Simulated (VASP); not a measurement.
The system is SiO2.

```
CELL_PARAMETERS angstrom
4.91656 0.00000 0.00000
-2.45828 4.25786 0.00000
0.00000 0.00000 5.43163
ATOMIC_POSITIONS crystal
Si 0.00000 0.46880 0.33333
Si 0.53120 0.53120 0.00000
Si 0.46880 0.00000 0.66667
O 0.14454 0.73144 0.54782
O 0.58690 0.85546 0.88115
O 0.26856 0.41310 0.21449
O 0.41310 0.26856 0.78551
O 0.85546 0.58690 0.11885
O 0.73144 0.14454 0.45218
```

The cell comes from a database or a generator and needn't be the stable form of this composition.

| Quantity | Value |
| --- | --- |
| Program | VASP 6.6.1 |
| Task | relaxation of cell and atoms |
| Functional | PBE |
| Potentials or basis | VASP PAW PBE potentials, release 64 (Si, O) |
| Cutoff | 600 eV |
| k mesh | 6 × 6 × 4 |
| Occupations | gaussian, width 0.02 eV |
| Spin | no spin polarisation |

At the start: pressure 5.5 GPa; volume 12.63 Å³/atom.

Problem. How do energy, volume and symmetry change on relaxing?

Solution. Over 26 steps the energy falls by 7.4 meV/atom and the volume is 13.38 Å³/atom (+5.9 %); space group P3_221 (No. 154, to 0.05 Å).

The path:
```
step  energy change (eV)  largest force (eV/Å)  pressure (GPa)  volume (Å³)
   1              0.0000                0.2753            5.45       113.71
   2              0.0514                0.4906           -6.65       120.93
   3             -0.0527                0.0636            0.01       116.64
   4             -0.0527                0.0584            0.15       116.58
   5             -0.0538                0.0463            0.13       116.72
   6             -0.0557                0.0989            0.08       117.15
   7             -0.0545                0.2202           -0.04       118.01
   8             -0.0561                0.1375            0.04       117.42
   9             -0.0564                0.1210            0.05       117.47
  10             -0.0572                0.0734            0.02       117.60
  11             -0.0576                0.0746           -0.06       117.88
  12             -0.0576                0.0658           -0.04       117.82
  13             -0.0578                0.0640           -0.02       117.83
  14             -0.0582                0.0615            0.01       117.87
  15             -0.0591                0.0558            0.02       117.96
  16             -0.0606                0.0448            0.07       118.12
  17             -0.0626                0.0251            0.20       118.46
  18             -0.0636                0.0349            0.36       119.12
  19             -0.0643                0.0390            0.01       119.49
  20             -0.0644                0.0518           -0.27       119.80
  21             -0.0653                0.0418           -0.23       119.98
  22             -0.0659                0.0432           -0.18       120.17
  23             -0.0660                0.0874           -0.07       120.56
  24             -0.0662                0.0595           -0.10       120.37
  25             -0.0658                0.0949            0.13       120.41
  26             -0.0664                0.0058           -0.03       120.39
```

Final structure:
```cif
data_structure
_symmetry_space_group_name_H-M 'P 1'
_symmetry_Int_Tables_number 1
_cell_length_a 5.0233
_cell_length_b 5.0233
_cell_length_c 5.5089
_cell_angle_alpha 90.000
_cell_angle_beta 90.000
_cell_angle_gamma 120.000
_cell_volume 120.39
loop_
_atom_site_label
_atom_site_type_symbol
_atom_site_fract_x
_atom_site_fract_y
_atom_site_fract_z
_atom_site_occupancy
Si1 Si 0.00000 0.47653 0.33333 1
Si2 Si 0.52347 0.52347 0.00000 1
Si3 Si 0.47653 0.00000 0.66667 1
O1 O 0.15929 0.74458 0.53827 1
O2 O 0.58529 0.84071 0.87161 1
O3 O 0.25542 0.41471 0.20494 1
O4 O 0.41471 0.25542 0.79506 1
O5 O 0.84071 0.58529 0.12839 1
O6 O 0.74458 0.15929 0.46173 1
```

Timing: the PBE cell relaxation behind this (9 atoms in its input) took 9 min of wall time on one MPI rank of Intel Xeon 6975P-C (Granite Rapids). The command was `mpirun -np 1 vasp_std > vasp.out`. The host was shared, so the time is rough.
